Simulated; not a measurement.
# WO$_{3}$: a jump of F

Computed with an electronic-structure code, DFT PBE, scalar-relativistic, plane waves, PAW. Settings: 420 eV cutoff, 3×3×3 k-mesh, Gaussian smearing of 0.02 eV, no spin polarisation.

In a supercell of 16 host sites with charge -1, interstitial F hops to an equivalent place, moving 0.99 Å between the relaxed ends. Climbing-image nudged elastic band at fixed cell with images 0 (start) to 6 (end), the path measured over all atoms, converged to 0.05 eV/Å; the order of the saddle wasn't checked, and the small cell leaves errors of about a tenth of an eV.

Spin-orbit coupling is left out, which matters for the bands and energies of heavy elements.

Command:

```bash
dft run input.yaml --threads 4 --pin off --max-ram 10240MiB --backend cpu --events-out ev --progress --plain --runs-dir out
```

Input:

```yaml
crystal:
  lattice:
    - [-3.8261309343, 3.8261309343, 3.8261309343]
    - [3.8261309343, -3.8261309343, 3.8261309343]
    - [3.8261309343, 3.8261309343, -3.8261309343]
  atoms:
    - { symbol: W, position: [-0.0144692226, 0.4672061759, 0.4960996402] }
    - { symbol: W, position: [0.5010043517, -0.0749231194, 0.4989768581] }
    - { symbol: W, position: [0.5039209258, 0.4701027362, -0.0135985658] }
    - { symbol: W, position: [0.013603961, -0.0173040273, 0.0144769712] }
    - { symbol: O, position: [0.2328190765, 0.7871097927, 0.5275138368] }
    - { symbol: O, position: [0.7330451716, 0.2375794649, 0.476881317] }
    - { symbol: O, position: [0.743777326, 0.7667903672, -0.0006862235] }
    - { symbol: O, position: [0.2683343969, 0.2444735054, 0.0006862235] }
    - { symbol: O, position: [0.2353868213, 0.4771513812, 0.7316796178] }
    - { symbol: O, position: [0.7977007843, 0.0552749358, 0.7671703999] }
    - { symbol: O, position: [0.758588012, 0.5240210961, 0.2562249385] }
    - { symbol: O, position: [0.2468704982, 0.0055264946, 0.2669364355] }
    - { symbol: O, position: [-0.0006924121, 0.7427783212, 0.764603709] }
    - { symbol: O, position: [0.523104465, 0.2596853927, 0.7531069467] }
    - { symbol: O, position: [0.4725204652, 0.7585913245, 0.2022782749] }
    - { symbol: O, position: [0.0006924121, 0.2664627698, 0.2414306068] }
    - { symbol: F, position: [0.5009816927, 0.6270909791, 0.4989681879] }
total_charge: -1
basis:
  ecutwfc: 420
  xc_grid: 2
kpoints:
  mp_grid: { grid: [3, 3, 3], shift: [0.0, 0.0, 0.0] }
hamiltonian:
  xc: pbe
scf:
  occupations: { method: gaussian, width: 0.02 }
output:
  forces: true
neb:
  images: 5
  f_tol: 0.05
  max_iterations: 70
  order_check: false
  final_atoms:
    - { symbol: W, position: [0.0749231194, 0.4989956483, 0.5010231419] }
    - { symbol: W, position: [0.5327938241, 0.0144692226, 0.5039003598] }
    - { symbol: W, position: [0.5298972638, 0.4960790742, 0.0135985658] }
    - { symbol: W, position: [0.0173040273, -0.013603961, -0.0144769712] }
    - { symbol: O, position: [0.2128902073, 0.7671809235, 0.4724861632] }
    - { symbol: O, position: [0.7624205351, 0.2669548284, 0.523118683] }
    - { symbol: O, position: [0.7555264946, 0.7316656031, -0.0006862235] }
    - { symbol: O, position: [0.2332096328, 0.256222674, 0.0006862235] }
    - { symbol: O, position: [0.2414086755, 0.5274795348, 0.7977217251] }
    - { symbol: O, position: [0.7335372302, -0.0006924121, 0.7585693932] }
    - { symbol: O, position: [0.7403146073, 0.476895535, 0.2468930533] }
    - { symbol: O, position: [0.2572216788, 0.0006924121, 0.235396291] }
    - { symbol: O, position: [-0.0055264946, 0.7531295018, 0.7330635645] }
    - { symbol: O, position: [0.4759789039, 0.241411988, 0.7437750615] }
    - { symbol: O, position: [0.5228486188, 0.7646131787, 0.2683203822] }
    - { symbol: O, position: [-0.0552749358, 0.2022992157, 0.2328296001] }
    - { symbol: F, position: [0.3729090209, 0.4990183073, 0.5010318121] }
```

Course of the band:

| iteration | largest band force (eV/Å) | climbing image | energies over image 0 (eV) |
| --- | --- | --- | --- |
| 1 | 1.284 | none | 0.000 0.299 0.819 1.065 0.819 0.299 0.000 |
| 2 | 1.196 | none | 0.000 0.141 0.606 0.935 0.606 0.141 0.000 |
| 3 | 1.092 | none | 0.000 0.114 0.271 0.863 0.271 0.114 0.000 |
| 4 | 0.529 | none | 0.000 0.033 0.257 0.856 0.257 0.033 0.000 |
| 5 | 0.204 | 3 | 0.000 0.021 0.223 0.846 0.223 0.021 0.000 |
| 6 | 0.200 | 3 | 0.000 0.015 0.205 0.846 0.205 0.015 0.000 |
| 7 | 0.070 | 3 | 0.000 0.012 0.207 0.846 0.207 0.012 0.000 |
| 8 | 0.081 | 3 | 0.000 0.011 0.207 0.846 0.207 0.011 0.000 |
| 9 | 0.074 | 3 | 0.000 0.010 0.204 0.846 0.204 0.010 0.000 |
| 10 | 0.028 | 3 | 0.000 0.010 0.203 0.846 0.203 0.010 0.000 |

Final band:

```csv
image,path (Å),E − E(0) (eV),F x (Å),F y (Å),F z (Å),force on F (eV/Å)
0,0.00,0.000,2.392,1.427,2.407,0.00
1,0.44,0.010,2.416,1.406,2.363,0.05
2,0.87,0.203,2.552,1.272,2.136,0.55
3,1.31,0.846,2.606,1.220,1.913,0.00
4,1.75,0.203,2.554,1.275,1.690,0.55
5,2.18,0.010,2.420,1.410,1.463,0.05
6,2.62,0.000,2.400,1.435,1.419,0.00
```

Barrier 0.85 eV. Time: 13 min on 4 threads of Intel(R) Xeon(R) Processor @ 2.50GHz (Skylake/Cascade Lake) (shared host), peak memory 1.7 GiB.